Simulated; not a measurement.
Runs of the program on EuCo2P2. It takes space group I4/mmm (No. 139, tetragonal). Conventional cell: a = 3.782 Å, b = 3.782 Å, c = 10.870 Å, α = 90.00°, β = 90.00°, γ = 90.00°. Eu (site symmetry 4/mmm) has 8 P at 3.12 Å and 8 Co at 3.31 Å as nearest neighbours. Co (site symmetry -4m2) is surrounded by 4 P at 2.19 Å. P (site symmetry 4mm) has 4 Co at 2.19 Å as nearest neighbours. The cell is a database's computed one.

| spin | k mesh | gap on the mesh (eV) | pressure (GPa) | moment (μB) | largest force (eV/Å) |
| --- | --- | --- | --- | --- | --- |
| collinear, ferromagnetic start | 10 × 10 × 10 | none | 1.3 | 7.82 | 0.63 |
| off | 10 × 10 × 10 | none | (a) | - | 1.02 |
| non-collinear, random start | 7 × 7 × 7 | none | 1.4 | 7.84 | 0.63 |
| collinear, random start | 10 × 10 × 10 | none | 1.4 | 5.94 | 0.61 |
| collinear, ferrimagnetic start | 10 × 10 × 10 | none | 1.3 | 7.82 | 0.63 |
| collinear, antiferromagnetic start | 10 × 10 × 10 | none | 1.3 | 7.82 | 0.63 |

Alike in all rows: task single point; level PBE; potentials or basis built-in PAW; cell as given; cutoff (eV) 420; smearing fermi-dirac 0.05 eV.

Problem. Estimate the missing entries.

Solution. (a) -3.7.

Caveats: without U or exact exchange the f levels are misplaced, which can close gaps and shift moments and volumes; spin-orbit coupling is left out, which moves the levels of the heavy elements (some runs); the starting moments weren't kept (some runs); forces of over 1 eV/Å show positions far from the minimum, so gaps and moduli don't describe the material at rest (some runs).

A k mesh can miss the band edges, and the runs leave out spin-orbit coupling on Eu.

A gap of «none» marks a metal or a gap under the smearing width.

Run times: 6 timed runs behind this (PBE single point; inputs of 5 atoms) took 21 s to 7.2 min of wall time each (median 2 min), on 2 threads of Arm Neoverse N1. Launch command: `dft run input.yaml --threads 2 --pin off --max-ram 5632MiB --backend cpu --events-out ev --progress --plain --runs-dir out`. The hosts were shared with other jobs. The program was a development build.
